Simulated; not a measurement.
Runs of the program on CuO (Tenorite). The structure is monoclinic, space group C2/c (No. 15). Conventional cell: a = 4.684 Å, b = 3.423 Å, c = 5.129 Å, α = 90.00°, β = 99.54°, γ = 90.00°. Cu (site symmetry -1) has 4 O at 1.95 to 1.96 Å as nearest neighbours. O (site symmetry 2) has 4 Cu at 1.95 to 1.96 Å as nearest neighbours.

| level | U | hubbard projectors | double counting | gap on the mesh (eV) | pressure (GPa) | largest force (eV/Å) |
| --- | --- | --- | --- | --- | --- | --- |
| PBEsol+U | Cu d U = 6 eV | ortho-atomic (the default) | fll (the default) | none | 0.4 | (b) |
| PBEsol+U | Cu d U = 2 eV | ortho-atomic (the default) | fll (the default) | none | (a) | 0.31 |
| PBEsol | - | - | - | none | -2.7 | 0.36 |
| PBEsol+U | Cu d U = 5 eV | ortho-atomic (the default) | fll (the default) | none | -0.3 | 0.24 |
| PBEsol+U | Cu d U = 1 eV | ortho-atomic (the default) | fll (the default) | none | -2.3 | 0.34 |
| PBEsol+U | Cu d U = 8 eV | ortho-atomic (the default) | fll (the default) | none | 1.8 | 0.16 |
| PBEsol+U | Cu d U = 4 eV | ortho-atomic (the default) | fll (the default) | none | -0.8 | 0.26 |
| PBEsol+U | Cu d U = 3 eV | ortho-atomic (the default) | fll (the default) | none | -1.4 | 0.29 |

Alike in all rows: task band structure; potentials or basis built-in PAW; no spin polarisation; cell as given; k mesh 10 × 10 × 5; cutoff (eV) 420; smearing fermi-dirac 0.05 eV.

Problem. Estimate the missing entries.

Solution. (a) -1.9; (b) 0.21.

Caveats: the run has no spin polarisation; the PAW data sets come from PBE, with cores solved anew for the run's functional, which leaves a small shift of forces and pressure; U without spin polarisation on a metal has little footing (some runs); semilocal functionals often make such compounds metallic where correlation or magnetic order opens a gap, which also shifts bond lengths (some runs).

A gap of «none» marks a metal or a gap under the smearing width.

Wall time of the runs with 4 atoms in the input: PBEsol band structure, 4.7 s; PBEsol+U band structure (7 runs), 5.9 to 6.8 s each. They ran on 2 threads of Intel Xeon 6975P-C (Granite Rapids). Launch command: `dft run input.yaml --threads 2 --pin off --max-ram 5632MiB --backend cpu --events-out ev --progress --plain --runs-dir out`. Each time covers all that its run computed. The hosts were shared, and the program was a development build.
